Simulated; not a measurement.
# LuH2ClO2: input and output

input.yaml

```yaml
crystal:
  lattice:
    - [6.272526, 0.0, 0.0]
    - [0.0, 3.563652, 0.0]
    - [-1.710518, 0.0, 6.421379]
  atoms:
    - { symbol: Lu, position: [0.27931, 0.25, 0.10637] }
    - { symbol: Lu, position: [0.72069, 0.75, 0.89363] }
    - { symbol: Cl, position: [0.2271, 0.75, 0.4222] }
    - { symbol: Cl, position: [0.7729, 0.25, 0.5778] }
    - { symbol: O, position: [0.1052, 0.75, 0.906] }
    - { symbol: O, position: [0.8948, 0.25, 0.094] }
    - { symbol: H, position: [0.131, 0.75, 0.7645] }
    - { symbol: H, position: [0.869, 0.25, 0.2355] }
    - { symbol: O, position: [0.5412, 0.75, 0.1582] }
    - { symbol: O, position: [0.4588, 0.25, 0.8418] }
    - { symbol: H, position: [0.6442, 0.75, 0.2996] }
    - { symbol: H, position: [0.3558, 0.25, 0.7004] }
  symmetry: { tolerance: 0.0003 }
kpoints:
  mp_grid: { grid: [4, 7, 4], shift: [0, 0, 0] }
  band_path:
    path:
      - [0.0, 0.0, 0.0]
      - [0.0, 0.5, 0.0]
      - [0.0, 0.5, 0.5]
      - [0.0, 0.0, 0.5]
      - [0.0, 0.0, 0.0]
      - [-0.5, 0.0, 0.5]
      - [-0.5, 0.5, 0.5]
      - [0.0, 0.5, 0.0]
      - [-0.5, 0.5, 0.0]
      - [-0.5, 0.0, 0.0]
      - [0.0, 0.0, 0.0]
    npoints: 6
magnetization:
  spin_polarized: false
scf:
  occupations: { method: methfessel_paxton, width: 0.0178 }
  lower_state_search: "off"
  max_iter: 200
hamiltonian:
  pseudopotentials: { kind: paw }
  xc: pbe
basis:
  ecutwfc: 420
  fft_grid_basis: typed
output:
  forces: true
  stress: true
  eigenvalues: true
  bader: true
  populations: true
  elf: true
  write_potential: true
  volumetric_format: npy
  dos:
    e_range: [-12, 8]
    de: 0.05
    projected: { site_lists: { Cl: [Cl], H: [H], Lu: [Lu], O: [O] } }
checkpoint:
  read: saved_state
```

The saved state is an earlier solution for the same cell, perhaps on another mesh. 

Parts of the output:

```
Free energy (F): -33971.5846 eV
Harris-Foulkes:  -33971.5846 eV  (|F-HF|=6.64e-9)
Internal energy: -33971.5846 eV  (E = F + TS)
E sigma→0 (E₀):  -33971.5846 eV
Fermi energy:    8.8999 eV
--- Per-component energies (eV) ---
  E_band       = -270.3074
  E_kinetic    = 1912.4684
  E_local      = -19346.2752  (includes V_loc(G=0)·N_el)
  E_nonlocal   = 1408.7199
  E_hartree    = 8184.6237
  E_xc         = -982.1754
  E_vxc        = -1184.2715  (∫ρ·V_xc dr)
  E_paw        = -16700.8212  (= ΣΔE_a)
  E_vpaw       = 569.8036  (= ΣTr[D̂ρ^β])
  E_aug_tail   = 0.0055  (compensation charges beyond the density's cutoff)
  E_ewald      = -8448.1302
  E_smearing   =  0.0000  (= −TS)
--- Forces (eV/Å), atoms counted from 1 ---
  atom   1  Lu    -0.0324     0.0000     0.0202
  atom   2  Lu     0.0324     0.0000    -0.0202
  atom   3  Cl     0.0608     0.0000    -0.1115
  atom   4  Cl    -0.0608     0.0000     0.1115
  atom   5  O      0.3082     0.0000    -0.4038
  atom   6  O     -0.3082     0.0000     0.4038
  atom   7  H     -0.3889     0.0000     0.6488
  atom   8  H      0.3889     0.0000    -0.6488
  atom   9  O      0.4131     0.0000     0.5278
  atom  10  O     -0.4131     0.0000    -0.5278
  atom  11  H     -0.5244     0.0000    -0.5524
  atom  12  H      0.5244     0.0000     0.5524
--- Stress (GPa, compression-positive) ---
       -2.1259       0.0000       0.3031
        0.0000      -1.6381       0.0000
        0.3031       0.0000      -3.4421
  P = ⅓ Tr σ = -2.4020 GPa (-24.020 kbar)
--- Löwdin populations: 12 sites ---
  site symbol       q [e]
     0     Lu     23.8759
     1     Lu     23.8759
     2     Cl      7.3896
     3     Cl      7.3896
     4      O      6.6532
     5      O      6.6532
     6      H      0.6271
     7      H      0.6271
     8      O      6.6681
     9      O      6.6681
    10      H      0.6346
    11      H      0.6346
  spilling = 0.0033 (of n_electrons = 92.0000)
--- Bader charges: 12 sites ---
  site symbol  charge [e]  shift [e]
     0     Lu      2.2051     0.0004
     1     Lu      2.2051     0.0004
     2     Cl     -0.7529     0.0000
     3     Cl     -0.7529     0.0000
     4      O     -1.2887     0.0008
     5      O     -1.2887     0.0008
     6      H      0.5686     0.0011
     7      H      0.5686     0.0011
     8      O     -1.2960     0.0009
     9      O     -1.2961     0.0009
    10      H      0.5640     0.0011
    11      H      0.5640     0.0011
```

Origin: a database entry at a rescaled volume.

The run behind this (12 atoms in its input) took 1.8 min on one thread (processor not recorded). The program was a development build.
